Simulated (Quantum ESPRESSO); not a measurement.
# ZrSe2 (P-3m1) in Quantum ESPRESSO: notebook, part 3 of 4

Quantum ESPRESSO 7.5.

**4. Wannier functions, LDA**

Input file pw.in:

```
&CONTROL
  calculation = 'scf'
  prefix = 'pwscf'
  outdir = './tmp'
  pseudo_dir = './pseudo'
  tprnfor = .true.
  tstress = .true.
  disk_io = 'low'
/
&SYSTEM
  ibrav = 0
  nat = 3
  ntyp = 2
  ecutwfc = 36
  ecutrho = 216
  nbnd = 19
  occupations = 'smearing'
  smearing = 'fd'
  degauss = 0.00367493
/
&ELECTRONS
  conv_thr = 6d-10
  electron_maxstep = 120
  mixing_beta = 0.5
/
ATOMIC_SPECIES
Zr    91.2240 Zr.LDA_PW-JTH.UPF
Se    78.9710 Se.LDA_PW-JTH.UPF
CELL_PARAMETERS angstrom
   3.7980000000    0.0000000000    0.0000000000
  -1.8990000000    3.2891644836    0.0000000000
   0.0000000000    0.0000000000    6.1920000000
ATOMIC_POSITIONS crystal
Zr     0.0000000000    0.0000000000    0.0000000000
Se     0.6666666667    0.3333333333    0.7500000000
Se     0.3333333333    0.6666666667    0.2500000000
K_POINTS automatic
8 8 5 0 0 0
```

Input file nscf.in:

```
&CONTROL
  calculation = 'nscf'
  prefix = 'pwscf'
  outdir = './tmp'
  pseudo_dir = './pseudo'
  disk_io = 'low'
/
&SYSTEM
  ibrav = 0
  nat = 3
  ntyp = 2
  ecutwfc = 36
  ecutrho = 216
  nbnd = 32
  occupations = 'smearing'
  smearing = 'fd'
  degauss = 0.00367493
  nosym = .true.
  noinv = .true.
/
&ELECTRONS
  conv_thr = 1d-09
  electron_maxstep = 120
  mixing_beta = 0.5
  diago_full_acc = .true.
/
ATOMIC_SPECIES
Zr    91.2240 Zr.LDA_PW-JTH.UPF
Se    78.9710 Se.LDA_PW-JTH.UPF
CELL_PARAMETERS angstrom
   3.7980000000    0.0000000000    0.0000000000
  -1.8990000000    3.2891644836    0.0000000000
   0.0000000000    0.0000000000    6.1920000000
ATOMIC_POSITIONS crystal
Zr     0.0000000000    0.0000000000    0.0000000000
Se     0.6666666667    0.3333333333    0.7500000000
Se     0.3333333333    0.6666666667    0.2500000000
K_POINTS crystal
75
  0.00000000   0.00000000   0.00000000 1.33333333e-02
  0.00000000   0.00000000   0.33333333 1.33333333e-02
  0.00000000   0.00000000   0.66666667 1.33333333e-02
  0.00000000   0.20000000   0.00000000 1.33333333e-02
  0.00000000   0.20000000   0.33333333 1.33333333e-02
  0.00000000   0.20000000   0.66666667 1.33333333e-02
[... 67 lines left out ...]
  0.80000000   0.80000000   0.33333333 1.33333333e-02
  0.80000000   0.80000000   0.66666667 1.33333333e-02
```

Input file pw2wan.in:

```
&INPUTPP
  prefix = 'pwscf'
  outdir = './tmp'
  seedname = 'w'
  write_mmn = .true.
  write_amn = .true.
  scdm_proj = .true.
  scdm_entanglement = 'erfc'
  scdm_mu = 11.24
  scdm_sigma = 3
/
```

Input file bands.in:

```
&CONTROL
  calculation = 'bands'
  prefix = 'pwscf'
  outdir = './tmp'
  pseudo_dir = './pseudo'
  disk_io = 'low'
/
&SYSTEM
  ibrav = 0
  nat = 3
  ntyp = 2
  ecutwfc = 36
  ecutrho = 216
  nbnd = 32
  occupations = 'smearing'
  smearing = 'fd'
  degauss = 0.00367493
/
&ELECTRONS
  conv_thr = 1d-08
  electron_maxstep = 120
  mixing_beta = 0.5
  diago_full_acc = .true.
/
ATOMIC_SPECIES
Zr    91.2240 Zr.LDA_PW-JTH.UPF
Se    78.9710 Se.LDA_PW-JTH.UPF
CELL_PARAMETERS angstrom
   3.7980000000    0.0000000000    0.0000000000
  -1.8990000000    3.2891644836    0.0000000000
   0.0000000000    0.0000000000    6.1920000000
ATOMIC_POSITIONS crystal
Zr     0.0000000000    0.0000000000    0.0000000000
Se     0.6666666667    0.3333333333    0.7500000000
Se     0.3333333333    0.6666666667    0.2500000000
K_POINTS crystal
87
  0.00000000   0.00000000   0.00000000 1
  0.04166700   0.00000000   0.00000000 1
  0.08333300   0.00000000   0.00000000 1
  0.12500000   0.00000000   0.00000000 1
  0.16666700   0.00000000   0.00000000 1
  0.20833300   0.00000000   0.00000000 1
[... 79 lines left out ...]
  0.33333300   0.33333300   0.41666700 1
  0.33333300   0.33333300   0.50000000 1
```

Input file w.win:

```
num_wann = 17
num_bands = 28
auto_projections = true
dis_num_iter = 0
num_iter = 400
conv_tol = 1.0d-9
conv_window = 4
num_print_cycles = 40
fermi_energy = 7.0757
bands_plot = true
write_hr = true
mp_grid = 5 5 3
exclude_bands = 1-4
begin unit_cell_cart
ang
  3.7980000000   0.0000000000   0.0000000000
 -1.8990000000   3.2891644836   0.0000000000
  0.0000000000   0.0000000000   6.1920000000
end unit_cell_cart
begin atoms_frac
Zr   0.0000000000   0.0000000000   0.0000000000
Se   0.6666666667   0.3333333333   0.7500000000
Se   0.3333333333   0.6666666667   0.2500000000
end atoms_frac
begin kpoint_path
G   0.0000000000   0.0000000000   0.0000000000  M   0.5000000000   0.0000000000   0.0000000000
M   0.5000000000   0.0000000000   0.0000000000  K   0.3333333333   0.3333333333   0.0000000000
K   0.3333333333   0.3333333333   0.0000000000  G   0.0000000000   0.0000000000   0.0000000000
G   0.0000000000   0.0000000000   0.0000000000  A   0.0000000000   0.0000000000   0.5000000000
A   0.0000000000   0.0000000000   0.5000000000  L   0.5000000000   0.0000000000   0.5000000000
L   0.5000000000   0.0000000000   0.5000000000  H   0.3333333333   0.3333333333   0.5000000000
H   0.3333333333   0.3333333333   0.5000000000  A   0.0000000000   0.0000000000   0.5000000000
L   0.5000000000   0.0000000000   0.5000000000  M   0.5000000000   0.0000000000   0.0000000000
K   0.3333333333   0.3333333333   0.0000000000  H   0.3333333333   0.3333333333   0.5000000000
end kpoint_path
bands_num_points = 12
begin kpoints
  0.00000000   0.00000000   0.00000000
  0.00000000   0.00000000   0.33333333
  0.00000000   0.00000000   0.66666667
  0.00000000   0.20000000   0.00000000
  0.00000000   0.20000000   0.33333333
  0.00000000   0.20000000   0.66666667
[... 67 lines left out ...]
  0.80000000   0.80000000   0.33333333
  0.80000000   0.80000000   0.66666667
end kpoints
```

Potentials or basis: JTH 2.0 LDA.

Run with:

```console
> OMP_NUM_THREADS=1 pw.x -in pw.in > pw.out
> OMP_NUM_THREADS=1 pw.x -in nscf.in > nscf.out
> wannier90.x -pp w
> OMP_NUM_THREADS=1 pw2wannier90.x -in pw2wan.in > pw2wan.out
> wannier90.x w
> OMP_NUM_THREADS=1 pw.x -in bands.in > bands.out
```

pw.out:

```text
This program is part of the open-source Quantum ESPRESSO suite
     for quantum simulation of materials; please cite
         "P. Giannozzi et al., J. Phys.:Condens. Matter 21 395502 (2009);
         "P. Giannozzi et al., J. Phys.:Condens. Matter 29 465901 (2017);
         "P. Giannozzi et al., J. Chem. Phys. 152 154105 (2020);
     in publications or presentations arising from this work. More details at

     file Zr.LDA_PW-JTH.UPF: wavefunction(s)  5S 5P 4D 0D renormalized
     file Se.LDA_PW-JTH.UPF: wavefunction(s)  0S 4P 0P renormalized
     Message from routine setup:
     using ibrav=0 with symmetry is DISCOURAGED, use correct ibrav instead

     G-vector sticks info
     --------------------
     sticks:   dense  smooth     PW     G-vecs:    dense   smooth      PW
     Sum         769     511    151                27991    15375    2539

     Using Slab Decomposition

     bravais-lattice index     =            0
     lattice parameter (alat)  =       7.1772  a.u.
     unit-cell volume          =     521.9971 (a.u.)^3
     number of atoms/cell      =            3
     number of atomic types    =            2
     number of electrons       =        24.00
     number of Kohn-Sham states=           19
     kinetic-energy cutoff     =      36.0000  Ry
     charge density cutoff     =     216.0000  Ry
     scf convergence threshold =      6.0E-10
     mixing beta               =       0.5000
     number of iterations used =            8  plain     mixing
     Exchange-correlation= SLA PW NOGX NOGC
                           (   1   4   0   0   0   0   0)

     celldm(1)=   7.177180  celldm(2)=   0.000000  celldm(3)=   0.000000
     celldm(4)=   0.000000  celldm(5)=   0.000000  celldm(6)=   0.000000

     crystal axes: (cart. coord. in units of alat)
               a(1) = (   1.000000   0.000000   0.000000 )
               a(2) = (  -0.500000   0.866025   0.000000 )
               a(3) = (   0.000000   0.000000   1.630332 )

     reciprocal axes: (cart. coord. in units 2 pi/alat)
               b(1) = (  1.000000  0.577350 -0.000000 )
               b(2) = (  0.000000  1.154701  0.000000 )
               b(3) = (  0.000000 -0.000000  0.613372 )

     PseudoPot. # 1 for Zr read from file:
     Zr.LDA_PW-JTH.UPF
     Pseudo is Projector augmented-wave + core cor, Zval = 12.0
     Generated using ATOMPAW code
     Shape of augmentation charge: BESSEL
     Using radial grid of 1072 points,  6 beta functions with:
                l(1) =   0
                l(2) =   0
                l(3) =   1
                l(4) =   1
                l(5) =   2
                l(6) =   2
     Q(r) pseudized with 0 coefficients

     PseudoPot. # 2 for Se read from file:
     Se.LDA_PW-JTH.UPF
     Pseudo is Projector augmented-wave + core cor, Zval =  6.0
     Generated using ATOMPAW code
     Shape of augmentation charge: BESSEL
     Using radial grid of 1059 points,  4 beta functions with:
                l(1) =   0
                l(2) =   0
                l(3) =   1
                l(4) =   1
     Q(r) pseudized with 0 coefficients

     atomic species   valence    mass     pseudopotential
     Zr               12.00    91.22400     Zr( 1.00)
     Se                6.00    78.97100     Se( 1.00)

     12 Sym. Ops., with inversion, found

   Cartesian axes

     site n.     atom                  positions (alat units)
         1        Zr     tau(   1) = (   0.0000000   0.0000000   0.0000000  )
         2        Se     tau(   2) = (   0.5000000   0.2886751   1.2227488  )
         3        Se     tau(   3) = (  -0.0000000   0.5773503   0.4075829  )

     number of k points=    40  Fermi-Dirac smearing, width (Ry)=  0.0037
                       cart. coord. in units 2pi/alat
        k(    1) = (   0.0000000   0.0000000   0.0000000), wk =   0.0062500
        k(    2) = (   0.0000000   0.0000000   0.1226744), wk =   0.0125000
        k(    3) = (   0.0000000   0.0000000   0.2453488), wk =   0.0125000
        k(    4) = (   0.0000000   0.1443376   0.0000000), wk =   0.0375000
        k(    5) = (   0.0000000   0.1443376   0.1226744), wk =   0.0375000
        k(    6) = (   0.0000000   0.1443376   0.2453488), wk =   0.0375000
[... 32 lines left out ...]
        k(   39) = (  -0.1250000   0.5051815  -0.1226744), wk =   0.0750000
        k(   40) = (  -0.1250000   0.5051815  -0.2453488), wk =   0.0750000

     Dense  grid:    27991 G-vectors     FFT dimensions: (  36,  36,  60)

     Smooth grid:    15375 G-vectors     FFT dimensions: (  27,  27,  45)

     Check: negative core charge=   -0.000009

     Initial potential from superposition of free atoms

     starting charge      23.9966, renormalised to      24.0000

     negative rho (up, down):  1.360E-04 0.000E+00
     Starting wfcs are   34 randomized atomic wfcs

     Self-consistent Calculation

     iteration #  1     ecut=    36.00 Ry     beta= 0.50
     Davidson diagonalization with overlap
     ethr =  1.00E-02,  avg # of iterations =  3.8

     negative rho (up, down):  8.298E-04 0.000E+00

     total energy              =    -665.21376465 Ry
     estimated scf accuracy    <       0.42687160 Ry

     iteration #  2     ecut=    36.00 Ry     beta= 0.50
     Davidson diagonalization with overlap
     ethr =  1.78E-03,  avg # of iterations =  2.0
[... 69 lines left out ...]
     iteration # 10     ecut=    36.00 Ry     beta= 0.50
     Davidson diagonalization with overlap
     ethr =  2.08E-11,  avg # of iterations =  2.0

     negative rho (up, down):  9.135E-04 0.000E+00

     End of self-consistent calculation

          k = 0.0000 0.0000 0.0000 (  1919 PWs)   bands (ev):

   -42.4315 -20.5292 -20.4216 -20.4216  -6.3538  -5.0989   2.1845   4.1832
     4.1832   6.8609   6.8609   6.9080   7.8992   7.8992   8.4102  11.2311
    11.2311  11.3826  11.8497

          k = 0.0000 0.0000 0.1227 (  1888 PWs)   bands (ev):

   -42.4315 -20.5293 -20.4216 -20.4216  -6.2819  -5.2102   2.4657   4.1988
     4.1988   6.1604   6.8017   6.8017   7.8894   7.8894   8.6370  11.3664
    11.3664  11.9429  12.0426
[... 55 lines left out ...]
          k = 0.0000 0.4330 0.2453 (  1904 PWs)   bands (ev):

   -42.4212 -20.5816 -20.4915 -20.4562  -5.5138  -5.1127   2.4995   3.1587
     4.2938   4.5372   5.8213   6.0116   7.3163   9.3000   9.6817  11.2250
    11.2808  12.4326  12.9302

          k = 0.0000-0.5774 0.0000 (  1926 PWs)   bands (ev):

   -42.4194 -20.6083 -20.4849 -20.4622  -5.3659  -5.1037   2.2770   3.9666
     4.2103   4.4072   4.7534   5.5480   7.4072   9.3684   9.6997  11.6917
    11.9806  12.7102  13.9782

          k = 0.0000-0.5774 0.1227 (  1914 PWs)   bands (ev):

   -42.4194 -20.6083 -20.4850 -20.4622  -5.4048  -5.0578   2.2485   3.5833
     4.3384   4.3462   5.1912   5.6636   7.3702   9.3672   9.6956  11.7554
    11.7562  12.4296  13.5330

          k = 0.0000-0.5774 0.2453 (  1916 PWs)   bands (ev):

   -42.4194 -20.6083 -20.4850 -20.4622  -5.4519  -4.9993   2.1908   3.3226
     4.2458   4.3704   5.8190   5.8358   7.2434   9.3648   9.6873  11.4371
    11.7581  12.2541  13.1088

          k = 0.1250 0.2165 0.0000 (  1893 PWs)   bands (ev):

   -42.4267 -20.5121 -20.4933 -20.4408  -5.9649  -5.1397   2.7949   3.7659
     4.2678   4.7606   5.5873   6.5573   8.0924   8.6282   9.1134  10.7811
    11.1881  13.5769  14.2155
[... 115 lines left out ...]
          k = 0.0000 0.4330-0.2453 (  1904 PWs)   bands (ev):

   -42.4212 -20.5816 -20.4915 -20.4562  -5.4326  -5.2077   2.5966   3.2784
     4.3371   4.5972   5.4619   5.7320   7.4114   9.3090   9.5015  11.4245
    11.7853  12.4724  13.5878

          k =-0.1250 0.3608-0.1227 (  1899 PWs)   bands (ev):

   -42.4224 -20.5523 -20.4967 -20.4618  -5.5132  -5.2490   3.1876   3.4131
     4.0055   4.5677   5.0084   5.6334   8.1240   8.7915   9.5518  10.9521
    11.8222  13.7703  14.9707

          k =-0.1250 0.3608-0.2453 (  1905 PWs)   bands (ev):

   -42.4224 -20.5523 -20.4968 -20.4618  -5.4031  -5.3612   2.9807   3.2431
     4.3604   4.6828   5.0927   5.6837   8.0657   8.7737   9.6131  10.9489
    11.3141  13.7083  14.4260

          k =-0.1250 0.5052-0.1227 (  1910 PWs)   bands (ev):

   -42.4194 -20.5931 -20.4855 -20.4773  -5.3185  -5.1539   2.5335   3.5456
     4.3187   4.4332   4.8851   5.1662   7.9747   9.2044   9.5711  11.1706
    12.0775  13.0961  14.2994

          k =-0.1250 0.5052-0.2453 (  1906 PWs)   bands (ev):

   -42.4194 -20.5931 -20.4856 -20.4773  -5.3778  -5.0864   2.4679   3.2860
     4.2688   4.5012   5.1299   5.5372   7.8063   9.2091   9.5554  11.0949
    12.3312  12.6001  13.6765

     the Fermi energy is     7.0618 ev

!    total energy              =    -665.36676646 Ry
     total all-electron energy =      -665.366766 Ry
     estimated scf accuracy    <          4.2E-10 Ry
     smearing contrib. (-TS)   =      -0.00005240 Ry
     internal energy E=F+TS    =    -665.36671407 Ry

     The total energy is F=E-TS. E is the sum of the following terms:
     one-electron contribution =     -46.06008304 Ry
     hartree contribution      =      34.37432369 Ry
     xc contribution           =     -36.94343682 Ry
     ewald contribution        =     -93.03994641 Ry
     one-center paw contrib.   =    -523.69757148 Ry

     convergence has been achieved in  10 iterations

     negative rho (up, down):  9.135E-04 0.000E+00

     Forces acting on atoms (cartesian axes, Ry/au):

     atom    1 type  1   force =    -0.00000000    0.00000000    0.00000000
     atom    2 type  2   force =     0.00000000    0.00000000    0.00320822
     atom    3 type  2   force =     0.00000000    0.00000000   -0.00320822

     Total force =     0.004537     Total SCF correction =     0.000032

     Computing stress (Cartesian axis) and pressure

     negative rho (up, down):  9.135E-04 0.000E+00
          total   stress  (Ry/bohr**3)                   (kbar)     P=      -32.21
  -0.00026291  -0.00000000   0.00000000          -38.68       -0.00        0.00
  -0.00000000  -0.00026291   0.00000000           -0.00      -38.68        0.00
   0.00000000   0.00000000  -0.00013109            0.00        0.00      -19.28

=------------------------------------------------------------------------------=
   JOB DONE.
=------------------------------------------------------------------------------=
```

Wall time 4.6 min (1 thread of Arm Neoverse N1, shared host); peak memory 0.16 GiB.

Results:

```yaml
Free_energy: -9052.7760 eV
Pressure: -3.2 GPa
Largest_force: 0.082 eV/Å
Band_gap_on_the_k_mesh: 0.34 eV, indirect (least direct gap 0.99 eV)
Band_gap_along_the_path: 0.29 eV, indirect (least direct gap 0.99 eV)
Total_Wannier_spread: 60.19 Å² over 17 functions
RMS_miss_of_the_Wannier_bands: 0.042 eV
```

Forces on the atoms (eV/Å):
```
Zr   0.000  0.000  0.000
Se   0.000  0.000  0.082
Se   0.000  0.000 -0.082
```

Stress tensor (GPa, compression positive):
```
-3.87  0.00  0.00
 0.00 -3.87  0.00
 0.00  0.00 -1.93
```

Levels at the corners of the path, in eV from the valence-band top:
```tsv
point	band 9	band 10	band 11	band 12	band 13	band 14	band 15	band 16
Γ	-2.73	-0.05	-0.05	0.00	0.99	0.99	1.50	4.32
M	-2.70	-2.51	-2.16	-1.36	0.49	2.46	2.79	4.78
K	-3.57	-2.33	-2.33	-1.75	1.62	2.55	2.55	4.03
Γ	-2.73	-0.05	-0.05	0.00	0.99	0.99	1.50	4.32
A	-2.68	-2.12	-0.22	-0.22	0.96	0.96	1.87	4.73
L	-2.68	-2.54	-1.05	-0.98	0.29	2.45	2.77	4.47
H	-3.39	-2.39	-2.01	-2.01	1.69	2.13	2.13	4.87
A	-2.68	-2.12	-0.22	-0.22	0.96	0.96	1.87	4.73
L	-2.68	-2.54	-1.05	-0.98	0.29	2.45	2.77	4.47
M	-2.70	-2.51	-2.16	-1.36	0.49	2.46	2.79	4.78
K	-3.57	-2.33	-2.33	-1.75	1.62	2.55	2.55	4.03
H	-3.39	-2.39	-2.01	-2.01	1.69	2.13	2.13	4.87
```

Wannier functions:
```csv
function,nearest atom,distance (Å),spread (Å²),on-site energy from the reference level (eV)
1,3 Se,0.46,2.00,-4.21
2,2 Se,0.55,1.81,-3.65
3,3 Se,0.52,1.95,-3.76
4,2 Se,0.49,1.71,-3.97
5,2 Se,0.53,1.68,-3.94
6,3 Se,0.82,3.34,-0.77
7,1 Zr,0.36,2.95,1.89
8,1 Zr,0.08,1.95,1.37
9,3 Se,0.63,2.10,-2.08
10,1 Zr,0.02,2.15,1.50
11,2 Se,0.55,1.73,-2.58
12,1 Zr,0.01,1.83,1.71
13,1 Zr,0.01,1.83,1.79
14,1 Zr,0.91,7.15,4.77
15,3 Se,1.58,9.10,4.83
16,3 Se,0.74,8.38,4.85
17,1 Zr,1.54,8.54,5.51
```

Parts of the spread (Å²): invariant 37.93, diagonal 1.432, off-diagonal 20.83, total 60.19. Against the direct bands the interpolation misses by 42 meV (root mean square) and 158 meV at most, for states up to 1 eV over the reference level.

Caveat: the cutoff is low for these files, which shifts pressure and relaxed volume.

(Continued in part 4 of 4.)
